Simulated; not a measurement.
# SrIn2 (P6_3/mmc): reference runs

Reference runs on SrIn2: the cell as given and a disturbed copy.

Program: an electronic-structure code. These are calculated values, not measurements. Logs are shortened: lines on timing, memory, paths and dates and some standing lists are left out, and cuts for length are marked.

## Step 1: The crystal as given

Symmetry: P6_3/mmc, No. 194, hexagonal system. The conventional cell has a = 5.044 Å, b = 5.044 Å, c = 8.115 Å, α = 90.00°, β = 90.00°, γ = 120.00°. In (site symmetry 3m) is surrounded by 4 In at 3.01 to 3.30 Å and 3 Sr at 3.35 Å. Sr (site symmetry -6m2) is surrounded by 12 In at 3.35 to 3.78 Å.

The cell comes from a database or a generator and needn't be the stable form of this composition.

## Step 2: Single point, PBE

input.yaml

```yaml
crystal:
  lattice:
    - [5.0444498875, 0.0, 0.0]
    - [-2.5222249437, 4.3686217507, 0.0]
    - [0.0, 0.0, 8.11531053]
  atoms:
    - { symbol: In, position: [0.6666666667, 0.3333333333, 0.04651162] }
    - { symbol: In, position: [0.3333333333, 0.6666666667, 0.54651162] }
    - { symbol: In, position: [0.6666666667, 0.3333333333, 0.45348838] }
    - { symbol: In, position: [0.3333333333, 0.6666666667, 0.95348838] }
    - { symbol: Sr, position: [0.0, 0.0, 0.25] }
    - { symbol: Sr, position: [0.0, 0.0, 0.75] }
hamiltonian:
  xc: pbe
  pseudopotentials: { kind: paw }
kpoints:
  mp_grid: { grid: [6, 6, 4] }
scf:
  occupations: { method: fermi_dirac, width: 0.05 }
output:
  forces: true
  stress: true
  eigenvalues: true
  write_density: true
  write_potential: true
  elf: true
  volumetric_format: npy
```

Potentials or basis: built-in PAW.

On the command line:

```bash
$ dft run input.yaml --threads 2 --pin off --max-ram 5120MiB --backend cpu --events-out ev --progress --plain --runs-dir out
```

Log:

```text
Warning: RAYON_NUM_THREADS=2 ignored (pool sized by the plan → 2); use --threads N
Engine: dft, aarch64-unknown-linux-gnu
Pseudopotentials: kind: paw
Pseudopotential: In, paw, valence charge 13, recommended cutoff 420 eV (normal), In.paw
Pseudopotential: Sr, paw, valence charge 10, recommended cutoff 420 eV (normal), Sr.paw
Functional definition: PBE
  parameter kappa = 0.804
  parameter beta = 0.06672455060314922
  exchange = pbe_x(kappa = kappa, mu = beta*pi^2/3)
  correlation = pbe_c(beta = beta)
Crystal: 6 atoms, lattice volume = 178.839 Å³
Basis set: ecut = 420 eV, 3501 PW (Γ), exchange–correlation on 72×72×120 points (8 copies of the dense FFT grid, shifted against one another)
Bands: 44, of which v1, the nominal top of the filled ones, is band 36 counted from 1 (35 counted from 0)
Symmetry: 24 space group operations
Space group: P63/mmc (ITA 194), of the structure as read, at distance tolerance 5.6e-5 Å
k-points: 21 of 144
Non-local potential: In, projectors of the file, l = 0: 2, l = 1: 2, l = 2: 2, l = 3: 2
Non-local potential: Sr, projectors of the file, l = 0: 3, l = 1: 2, l = 2: 2
PAW form: soft (Blöchl's): semilocal exchange-correlation on the pseudo side does not see the compensation charge
PAW one-centre angular grid: In, 590 points (default); XC on 64 Gauss nodes
PAW one-centre angular grid: Sr, 110 points (default); XC on 64 Gauss nodes
Initial density: superposition of atomic densities (neutral atoms: chi_scale 0, normalization atom), corrected by the library's trained network
Initial wavefunctions: pseudopotential atomic-orbital guess
Functional: x = pbe(κ = 0.804, μ = 0.2195149727645171), c = pbe(β = 0.06672455060314922)
SCF iter   1: F=—  HF=-29482.635150 eV  |F-HF|=—  |Δ(HF+E_count)|=         —  Δρ=1.40e-3  dr2=4.94e-3  ethr=1.77e-3  ⟨swp⟩=10.1  Hψ=4886  notcnv=0  defer=2
preconditioner: auto → Resta (q_TF=auto, 2.344 Å⁻¹)  ε∞=3.4  [insulator: Δε(μ)=0.163 eV  Ē_g=14.633 eV  σ=0.050 eV  W_gap=0.67  n_scr=36 (ndim 8)  ℏωp=22.9 eV  f_vac=0.000  D(μ)=0.62/eV (n_scr^D=2)  ε∞_Penn≈3.4]
SCF iter   2: F=—  HF=-29482.635225 eV  |F-HF|=—  |Δ(HF+E_count)|=   7.43e-5  Δρ=8.80e-4  dr2=2.28e-3  ethr=6.86e-6  ⟨swp⟩=2.6  Hψ=1869  notcnv=0  defer=12
SCF iter   3: F=—  HF=-29482.635079 eV  |F-HF|=—  |Δ(HF+E_count)|=   1.46e-4  Δρ=2.89e-4  dr2=1.97e-4  ethr=3.17e-6  ⟨swp⟩=3.0  Hψ=1730  notcnv=0  defer=12
SCF iter   4: F=—  HF=-29482.635011 eV  |F-HF|=—  |Δ(HF+E_count)|=   6.72e-5  Δρ=1.01e-4  dr2=2.74e-5  ethr=2.74e-7  ⟨swp⟩=2.0  Hψ=1478  notcnv=0  defer=12
SCF iter   5: F=—  HF=-29482.634915 eV  |F-HF|=—  |Δ(HF+E_count)|=   9.60e-5  Δρ=2.72e-5  dr2=1.54e-6  ethr=3.80e-8  ⟨swp⟩=3.0  Hψ=1703  notcnv=0  defer=12
SCF iter   6: F=—  HF=-29482.634916 eV  |F-HF|=—  |Δ(HF+E_count)|=   6.39e-7  Δρ=8.77e-6  dr2=1.95e-7  ethr=2.14e-9  ⟨swp⟩=2.0  Hψ=1594  notcnv=0  defer=12
SCF iter   7: F=-29482.634916 eV  HF=-29482.634916 eV  |F-HF|=1.92e-8  |Δ(HF+E_count)|=   2.87e-8  Δρ=3.02e-6  dr2=2.74e-8  ethr=1.39e-10  ⟨swp⟩=14.3  Hψ=6882  notcnv=0
SCF 1 converged in 7 iterations: F = -29482.634916 eV  dr2 = 2.74e-8
SCF converged after 7 iterations
Free energy (F): -29482.634916 eV
Harris-Foulkes:  -29482.634916 eV  (|F-HF|=1.92e-8)
Internal energy: -29482.628873 eV  (E = F + TS)
E sigma→0 (E₀):  -29482.631894 eV
Entropy (-TS):   -0.006043 eV (-1.007 meV/atom)
Fermi energy:    9.243199 eV
--- Per-component energies (eV) ---
  E_band       = -323.279955
  E_kinetic    = 1462.426264
  E_local      = -6096.654378  (includes V_loc(G=0)·N_el)
  E_nonlocal   = 1866.266694
  E_hartree    = 2228.054171
  E_xc         = -1210.380688
  E_vxc        = -724.609600  (∫ρ·V_xc dr)
  E_paw        = -22003.428653  (= ΣΔE_a)
  E_vpaw       = -1286.823330  (= ΣTr[D̂ρ^β])
  E_aug_tail   = 0.000100  (compensation charges beyond the density's cutoff)
  E_ewald      = -5728.912385
  E_smearing   = -0.006043  (= −TS)
  E_closure    = 0.000000  (closes the sum)
  Σ components = -29482.634916   (vs F -29482.634916, Δ=0.00e0)
--- Forces (eV/Å), atoms counted from 1 ---
  atom   1  In     0.00000000     0.00000000    -0.02549448
  atom   2  In    -0.00000000    -0.00000000    -0.02549448
  atom   3  In     0.00000000     0.00000000     0.02549448
  atom   4  In    -0.00000000    -0.00000000     0.02549448
  atom   5  Sr    -0.00000000     0.00000000     0.00000000
  atom   6  Sr    -0.00000000    -0.00000000     0.00000000
  max |Σ_I F_I| component: 1.62e-17 eV/Å
--- Stress (GPa, compression-positive) ---
        1.188940       0.000000       0.000000
       -0.000000       1.188940       0.000000
        0.000000       0.000000       0.390617
  P = ⅓ Tr σ = 0.9228 GPa (9.228 kbar)
--- Band table (eV; the first three rows and the last of 21) ---
  k-point 0: bands = ["-26.5272", "-26.5169", "-8.7195", "-8.5909", "-8.5909", "-8.5671", "-8.5671", "-8.5105", "-5.3823", "-5.3823", "-5.3819", "-5.3819", "-5.3551", "-5.3476", "-5.3476", "-5.2973", "-5.2973", "-5.2239", "-5.1850", "-5.0865", "-5.0865", "-5.0687", "-5.0687", "-5.0624", "-5.0624", "-5.0454", "-5.0432", "-5.0432", "1.0699", "2.6724", "4.9449", "8.1888", "8.1888", "8.9981", "9.5507", "9.6198", "10.0260", "10.0260", "10.2066", "10.2066", "10.8833", "10.8833", "11.6203", "11.7553"]
  k-point 1: bands = ["-26.5257", "-26.5184", "-8.6898", "-8.5875", "-8.5875", "-8.5706", "-8.5706", "-8.5420", "-5.3840", "-5.3840", "-5.3835", "-5.3835", "-5.3424", "-5.3385", "-5.3385", "-5.3038", "-5.3038", "-5.2616", "-5.1461", "-5.0838", "-5.0838", "-5.0712", "-5.0712", "-5.0594", "-5.0594", "-5.0594", "-5.0459", "-5.0459", "1.2219", "2.2724", "5.5842", "8.3337", "8.3391", "8.3391", "9.1492", "9.4557", "9.4557", "10.0971", "10.3483", "10.3483", "11.1187", "11.1187", "11.3222", "12.4394"]
  k-point 2: bands = ["-26.5221", "-26.5221", "-8.6168", "-8.6168", "-8.5790", "-8.5790", "-8.5790", "-8.5790", "-5.3851", "-5.3851", "-5.3851", "-5.3851", "-5.3201", "-5.3201", "-5.3201", "-5.3201", "-5.3081", "-5.3081", "-5.0966", "-5.0966", "-5.0774", "-5.0774", "-5.0774", "-5.0774", "-5.0525", "-5.0525", "-5.0525", "-5.0525", "1.6551", "1.6551", "6.8869", "6.8869", "8.7782", "8.7782", "8.7782", "8.7782", "9.5944", "9.5944", "10.7358", "10.7358", "10.7358", "10.7358", "12.0091", "12.0091"]
  k-point 20: bands = ["-26.5209", "-26.5209", "-8.6110", "-8.6110", "-8.6021", "-8.6021", "-8.6010", "-8.6010", "-5.4902", "-5.4902", "-5.3925", "-5.3925", "-5.3461", "-5.3461", "-5.2631", "-5.2631", "-5.2142", "-5.2142", "-5.1859", "-5.1859", "-5.1311", "-5.1311", "-5.0906", "-5.0906", "-5.0080", "-5.0080", "-4.9362", "-4.9362", "3.4227", "3.4227", "4.0890", "4.0890", "6.7367", "6.7367", "8.4571", "8.4571", "10.0675", "10.0675", "11.8362", "11.8362", "11.9986", "11.9986", "12.9318", "12.9318"]
```

rho_z.tsv:

```text
# z_ang	rho[e/angstrom^3]
# format = dft-planar-average/11
# lattice	5.044449888	-0.000000000	0.000000000
# lattice	-2.522224944	4.368621751	0.000000000
# lattice	0.000000000	0.000000000	8.115310530
# sites	6
# site	49	2.522224944	1.456207250	0.377456240
# site	49	0.000000000	2.912414500	4.435111505
# site	49	2.522224944	1.456207250	3.680199025
# site	49	0.000000000	2.912414500	7.737854290
# site	38	0.000000000	0.000000000	2.028827633
# site	38	0.000000000	0.000000000	6.086482897
0.000000	6.927072e-1
0.135255	6.953839e-1
0.270510	6.918832e-1
0.405766	6.584537e-1
0.541021	5.820137e-1
0.676276	4.734164e-1
[... 52 lines left out ...]
7.844800	6.918832e-1
7.980055	6.953839e-1
```

It took 6.6 s on 2 threads of Arm Neoverse V1, shared host; peak memory 0.47 GiB.

Results:

- Free energy: -29482.6349 eV
- Pressure: 0.9 GPa
- Largest force: 0.025 eV/Å
- Band gap on the k mesh: none (metal or under the smearing width)

Forces in eV/Å, atoms in the order of the input:
```
In   0.000  0.000 -0.025
In   0.000  0.000 -0.025
In   0.000  0.000  0.025
In   0.000  0.000  0.025
Sr   0.000  0.000  0.000
Sr   0.000  0.000  0.000
```

## Step 3: Single point, PBE (atoms moved at random, drawn with an rms of 0.05 Å)

input.yaml

```yaml
crystal:
  lattice:
    - [5.0444498875, 0.0, 0.0]
    - [-2.5222249437, 4.3686217507, 0.0]
    - [0.0, 0.0, 8.11531053]
  atoms:
    - { symbol: In, position: [0.656911, 0.328646, 0.051077] }
    - { symbol: In, position: [0.3351, 0.665899, 0.54306] }
    - { symbol: In, position: [0.661474, 0.321728, 0.452391] }
    - { symbol: In, position: [0.33743, 0.673112, 0.948866] }
    - { symbol: Sr, position: [-0.000236, 0.000416, 0.24876] }
    - { symbol: Sr, position: [-0.000186, -0.002242, 0.751214] }
hamiltonian:
  xc: pbe
  pseudopotentials: { kind: paw }
kpoints:
  mp_grid: { grid: [6, 6, 4] }
scf:
  occupations: { method: fermi_dirac, width: 0.05 }
output:
  forces: true
  stress: true
  eigenvalues: true
```

Potentials or basis: built-in PAW.

On the command line:

```bash
$ dft run input.yaml --threads 2 --pin off --max-ram 5120MiB --backend cpu --events-out ev --progress --plain --runs-dir out
```

Log:

```text
Warning: RAYON_NUM_THREADS=2 ignored (pool sized by the plan → 2); use --threads N
[... 2 set-up lines as earlier in the session ...]
[... 68 lines left out ...]
  k-point 1: bands = ["-26.5320", "-26.5148", "-8.6907", "-8.5974", "-8.5887", "-8.5787", "-8.5680", "-8.5423", "-5.4153", "-5.3917", "-5.3828", "-5.3652", "-5.3504", "-5.3456", "-5.3389", "-5.2980", "-5.2918", "-5.2619", "-5.1405", "-5.0975", "-5.0901", "-5.0890", "-5.0797", "-5.0623", "-5.0467", "-5.0429", "-5.0375", "-5.0328", "1.2210", "2.2850", "5.5333", "8.2629", "8.3054", "8.4003", "9.1861", "9.3971", "9.5255", "10.1176", "10.2701", "10.4326", "11.0401", "11.1706", "11.3492", "12.4320"]
  k-point 2: bands = ["-26.5313", "-26.5156", "-8.6251", "-8.6099", "-8.5925", "-8.5843", "-8.5835", "-8.5723", "-5.4157", "-5.3926", "-5.3850", "-5.3669", "-5.3403", "-5.3316", "-5.3303", "-5.3054", "-5.2979", "-5.2862", "-5.1015", "-5.0987", "-5.0949", "-5.0874", "-5.0808", "-5.0800", "-5.0468", "-5.0458", "-5.0398", "-5.0331", "1.6201", "1.6968", "6.8014", "6.8845", "8.6949", "8.7330", "8.8151", "8.8704", "9.5649", "9.7064", "10.6368", "10.6650", "10.8109", "10.8327", "11.9883", "12.0442"]
  k-point 75: bands = ["-26.5302", "-26.5146", "-8.6222", "-8.6200", "-8.6119", "-8.6038", "-8.5946", "-8.5841", "-5.4714", "-5.4412", "-5.4256", "-5.4044", "-5.3816", "-5.3370", "-5.2896", "-5.2756", "-5.2569", "-5.2358", "-5.1495", "-5.1271", "-5.1164", "-5.1093", "-5.0729", "-5.0689", "-5.0049", "-5.0038", "-4.9904", "-4.9734", "3.0031", "3.0973", "4.2664", "4.3040", "7.9176", "7.9916", "8.1604", "8.1946", "9.9024", "10.0311", "10.1313", "10.1858", "12.3665", "12.4290", "12.7691", "12.7988"]
```

It took 25 s on 2 threads of Arm Neoverse V1, shared host; peak memory 0.61 GiB.

What came out:

- Free energy: -29482.6110 eV
- Pressure: 1.0 GPa
- Largest force: 0.326 eV/Å
- Band gap on the k mesh: none (metal or under the smearing width)

Forces on the atoms (eV/Å):
```
In   0.192  0.188 -0.184
In  -0.038 -0.170  0.028
In   0.009  0.259  0.052
In  -0.115 -0.226  0.152
Sr  -0.049 -0.116  0.023
Sr   0.000  0.064 -0.071
```

Stress tensor (GPa, compression positive):
```
 1.37  0.02 -0.04
 0.02  1.17 -0.01
-0.04 -0.01  0.43
```

Levels at points of the mesh, in eV from the Fermi level:
```tsv
k point	band 33	band 34	band 35	band 36	band 37	band 38	band 39	band 40
(0.00, 0.00, 0.00)	-1.00	-0.21	0.29	0.33	0.72	0.87	0.89	1.04
(0.00, 0.00, -0.50)	-0.55	-0.52	-0.43	-0.38	0.32	0.46	1.39	1.42
(0.00, -0.50, 0.00)	-2.13	-1.62	-1.35	-1.24	-0.08	1.17	2.29	2.74
(0.00, -0.50, -0.50)	-1.32	-1.25	-1.07	-1.03	0.72	0.81	0.86	0.89
(-0.50, 0.00, 0.00)	-2.21	-1.50	-1.35	-1.28	-0.16	1.05	2.19	2.75
(-0.50, 0.00, -0.50)	-1.34	-1.27	-1.12	-1.09	0.64	0.73	0.94	0.96
(-0.50, -0.50, 0.00)	-2.17	-1.55	-1.35	-1.25	-0.13	1.10	2.23	2.73
(-0.50, -0.50, -0.50)	-1.33	-1.26	-1.09	-1.05	0.65	0.78	0.88	0.94
```
